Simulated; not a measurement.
## SrTl: what changed settings do

The reference input for the program (plane-wave DFT with PAW):

```yaml
crystal:
  lattice:
    - [4.032, 0.0, 0.0]
    - [0.0, 4.032, 0.0]
    - [0.0, 0.0, 4.032]
  atoms:
    - { symbol: Sr, position: [0.0, 0.0, 0.0] }
    - { symbol: Tl, position: [0.5, 0.5, 0.5] }
basis:
  ecutwfc: 420
kpoints:
  mp_grid: { grid: [4, 4, 4] }
hamiltonian:
  xc: pbe
scf:
  occupations: { method: gaussian, width: 0.1 }
output:
  forces: true
  stress: true
  eigenvalues: true
```

Command:

```bash
dft run input.yaml --threads 1 --pin off --max-ram 1331MiB --backend cpu --events-out ev --progress --plain --runs-dir out
```

The run converges in 6 SCF iterations on 10 irreducible k-points: pressure 1.44 GPa, no gap.

The inputs are trials, many of them unsound on purpose. Their numbers show the effect of the settings and aren't properties of the material. Each trial's input is given as a difference from the reference's; energies are extrapolated to zero smearing where there is one, and pressure is positive in compression. Charged cells sit in a uniform background, and their pressures hang on that convention.

Question: Trial 1:

```diff
-basis:
-  ecutwfc: 420
+basis: {}
 kpoints:
-  mp_grid: { grid: [4, 4, 4] }
+  mp_grid: { grid: [2, 5, 4] }
 hamiltonian:
+  dispersion: d3bj
 scf:
-  occupations: { method: gaussian, width: 0.1 }
+  occupations: { method: tetrahedron }
```

What happens?

Answer: The run converges in 6 SCF iterations on 18 irreducible k-points: pressure -0.23 GPa, no gap. It warns that the printed bands weren't solved further after the SCF; that the mesh lowers the symmetry; that forces and stress under tetrahedra may miss the energy's slope.

Question: Trial 2:

```diff
 scf:
-  occupations: { method: gaussian, width: 0.1 }
+  occupations: { method: fermi_dirac, width: "600 K" }
```

How does this run end?

Answer: The run converges in 6 SCF iterations on 10 irreducible k-points: energy 1.41 meV per atom below the reference, pressure 1.55 GPa, no gap.

Question: Trial 3:

```diff
+total_charge: -1
 kpoints:
-  mp_grid: { grid: [4, 4, 4] }
+  mp_grid: { grid: [2, 2, 2] }
+  band_path: { path: [[0, 0, 0], [0.5, 0, 0], [0.5, 0.5, 0.5]], npoints: 4 }
 scf:
+  mixing: { beta: 0.51, globalisation: backtrack, q_tf: 0.58 }
+  initial_density: { chi_scale: 0, normalization: atom }
+  self_checks: high
+  max_iter: 69
```

How does this run end?

Answer: The run converges in 8 SCF iterations on 4 irreducible k-points: pressure -6.83 GPa (with the neutralising background of the charged cell), no gap.

Question: Trial 4:

```diff
 scf:
-  occupations: { method: gaussian, width: 0.1 }
+  occupations: { method: gaussian, width: 0.12 }
```

How does this run end?

Answer: The run converges in 6 SCF iterations on 10 irreducible k-points: energy 0.84 meV per atom below the reference, pressure 1.54 GPa, no gap.

Question: Trial 5:

```diff
+total_charge: 0.5
 kpoints:
-  mp_grid: { grid: [4, 4, 4] }
+  mp_grid: { grid: [2, 2, 2] }
 scf:
+  max_iter: 100
```

What does the program give?

Answer: The run converges in 7 SCF iterations on 4 irreducible k-points: pressure 4.87 GPa (with the neutralising background of the charged cell), no gap.

Question: Trial 6:

```diff
 scf:
+  max_iter: 50
+relax:
+  adjacent_minimum: "off"
+  max_steps: 1
+  f_tol: 0.001
+  cell: {}
```

What happens?

Answer: The run stops unconverged after 9 SCF iterations:

```text
Error: variable-cell relaxation did not converge after 1 steps: max|allowed force component| = 1.71e-29 eV/Å (threshold 1.0e-3), largest principal stress residual = 1.45e0 GPa on the free part of the cell (threshold 5.0e-2). Raise `relax.max_steps` over both its present limit and 1 …
```

Run times: 7 timed runs behind this (inputs of 2 atoms; 1 unconverged or failed) lasted 2.4 to 4.2 s of wall time each (median 3.1 s), on one thread (processor not recorded). Of these: PBE single point (5 runs), 2.4 to 3.9 s each; PBE+D3(BJ) single point, 4.2 s. The times give a sense of scale, and aren't a controlled comparison. The program was a development build.
